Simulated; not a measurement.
NMR crystallography of GaAsO₄: given against relaxed positions

Start: a measured structure from the Crystallography Open Database (COD), atoms as given.

```cif
data_GaAsO4
_symmetry_space_group_name_H-M 'P3_121'
_symmetry_Int_Tables_number 152
_cell_length_a 5.0510
_cell_length_b 5.0510
_cell_length_c 11.4210
_cell_angle_alpha 90.000
_cell_angle_beta 90.000
_cell_angle_gamma 120.000
loop_
_atom_site_label
_atom_site_type_symbol
_atom_site_symmetry_multiplicity
_atom_site_Wyckoff_symbol
_atom_site_fract_x
_atom_site_fract_y
_atom_site_fract_z
Ga Ga 3 a 0.4548 0.0000 0.3333
As As 3 b 0.4549 0.0000 0.8333
O7 O 6 c 0.4000 0.3090 0.3853
O13 O 6 c 0.4040 0.2890 0.8736
```

One atom of each set is listed.

Computed with an electronic-structure code: DFT, PBE, plane waves and PAW, scalar-relativistic, 420 eV cutoff, Γ-centred 5×5×2 k-points, Fermi–Dirac smearing 0.02 eV.

The largest force at the start is 0.94 eV/Å. Relaxing the ions at fixed cell moves them by 0.080 Å at most (atom 9, O) and 0.067 Å rms.

| site | moved (Å) | first shell before | first shell after | V_zz before (10²¹ V/m²) | η before |
| --- | --- | --- | --- | --- | --- |
| Ga | 0.026 | 4 O at 1.82–1.83 Å | 4 O at 1.85–1.86 Å | 2.19 | 0.61 |
| As | 0.030 | 4 O at 1.67 Å | 4 O at 1.70–1.71 Å | 1.08 | 0.86 |
| O7 | 0.080 | 1 As at 1.67 Å, 1 Ga at 1.82 Å, angle 132° | 1 As at 1.71 Å, 1 Ga at 1.85 Å, angle 128° | 13.76 | 0.44 |
| O13 | 0.080 | 1 As at 1.67 Å, 1 Ga at 1.83 Å, angle 131° | 1 As at 1.70 Å, 1 Ga at 1.86 Å, angle 127° | 13.83 | 0.40 |

Task: How do the gradients change?

Result: 

```
site  V_zz after  η after  change of V_zz
  Ga       -1.62     0.95               –
  As       -0.62     0.90               –
  O7       13.99     0.55           +0.23
 O13       14.12     0.48           +0.29
```

The largest change of V_zz along a kept axis is on O13, from 13.83 to 14.12. The whole tensor moves most on O7, by 1.43 along its most changed direction. In per cent, |V_zz| changes by +2 on O (all sites that start above 0.5, bar those whose gradient vanishes or changes sign or whose main axis turns by over 40°). On Ga, As the largest principal value lies along another axis in the second run, so the two V_zz can't be compared directly.

Timing: of two timed runs behind this (inputs of 18 atoms), the shorter took 61 s of wall time and the longer 3.5 min, on one thread of Arm Neoverse N1. Launch command: `dft run input.yaml --threads 1 --pin off --max-ram 2560MiB --backend cpu --events-out ev --progress --plain --runs-dir out`. The hosts were shared, so the times are rough. The program was a development build.
